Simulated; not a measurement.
This script drives the program's Python interface.

`yags2.py`:
```python
"""Stiffness tensor and moduli of YAgS2."""

import dft as az
from ase import Atoms
import numpy as np

atoms = Atoms(
    ["Y", "Ag", "S", "S"],
    scaled_positions=[
        (0.99961785, 0.99961785, 0.99961785),
        (0.14862881, 0.14862881, 0.14862881),
        (0.26581215, 0.26581215, 0.26581215),
        (0.74494019, 0.74494019, 0.74494019),
    ],
    cell=[
        (1.98446618, 1.14573208, 6.93945057),
        (-1.98446618, 1.14573208, 6.93945057),
        (0.0, -2.29146416, 6.93945057),
    ],
    pbc=True,
)
structure = az.Crystal.from_ase(atoms)

calculation = structure.calculation()
calculation = calculation.pseudopotentials("paw").occupations("fixed")
calculation = calculation.functional("r2scan")
calculation = calculation.kpoints(8, 8, 8)
done = calculation.elastic("clamped_ion").run(threads=1)
elastic = done.elastic

print("C_ij (GPa), Voigt order xx yy zz yz xz xy")
for row in elastic.c_gpa:
    print(" ".join(f"{value:8.1f}" for value in row))
print("smallest eigenvalue of C:", round(elastic.stability.min_eigenvalue_gpa, 1), "GPa; tensor positive definite:", elastic.stability.min_eigenvalue_gpa > 0)
# averaged moduli need a positive definite tensor
if elastic.stability.min_eigenvalue_gpa > 0:
    for name, value in elastic.moduli.to_plain().items():
        print(f"{name:14s} {value:9.3f}")
    S = np.linalg.inv(elastic.c_gpa)
    print("Young modulus along x, y, z (GPa):", np.round(1 / np.diag(S)[:3], 1))
    print("linear compressibility along x, y, z (1/TPa):", np.round(1000 * S[:3, :3].sum(axis=1), 2))
```

It is started by `python yags2.py`. Estimate its wall time and peak memory on 1 thread of Arm Neoverse V1, on a shared host.

It took about 17 min, with a peak of 1.3 GiB, for 1 run of the engine.

Output of `python yags2.py`:
```text
DeckWarning: basis.ecutwfc = 500 eV, auto-derived from the records' recommended cutoffs: set by Y (their level for a meta-GGA)
C_ij (GPa), Voigt order xx yy zz yz xz xy
   118.8     40.8     42.3     12.3      0.0      0.0
    40.8    118.8     42.3    -12.3      0.0      0.0
    42.4     42.4    157.0      0.0      0.0      0.0
    12.3    -12.3     -0.0     38.9      0.0      0.0
     0.0     -0.0     -0.0      0.0     38.9     12.3
    -0.0     -0.0      0.0     -0.0     12.3     39.0
smallest eigenvalue of C: 26.6 GPa; tensor positive definite: True
k_voigt_gpa       71.736
k_reuss_gpa       70.578
k_hill_gpa        71.157
g_voigt_gpa       41.325
g_reuss_gpa       37.289
g_hill_gpa        39.307
youngs_gpa        99.584
poisson            0.267
Young modulus along x, y, z (GPa): [ 92.8  92.8 134.6]
linear compressibility along x, y, z (1/TPa): [5.34 5.34 3.48]
```
(Warnings from the package without file and line.)

The run is spin-unpolarised. The Fermi level of a run with fixed occupations marks the highest occupied state on its mesh, not mid-gap. A positive definite tensor excludes instabilities under uniform strain alone; phonons elsewhere in the zone can still be imaginary. These are clamped-ion constants: where atoms have free coordinates under strain, the relaxed-ion ones can be far smaller or negative, so this tensor doesn't settle whether the crystal is stable. This cell is a computed structure, which may not be the phase found in nature. The constants belong to the cell that was strained; where it wasn't relaxed first it may be under stress.

(A comment or docstring line of the script was reworded after the run, the code is as it ran.)
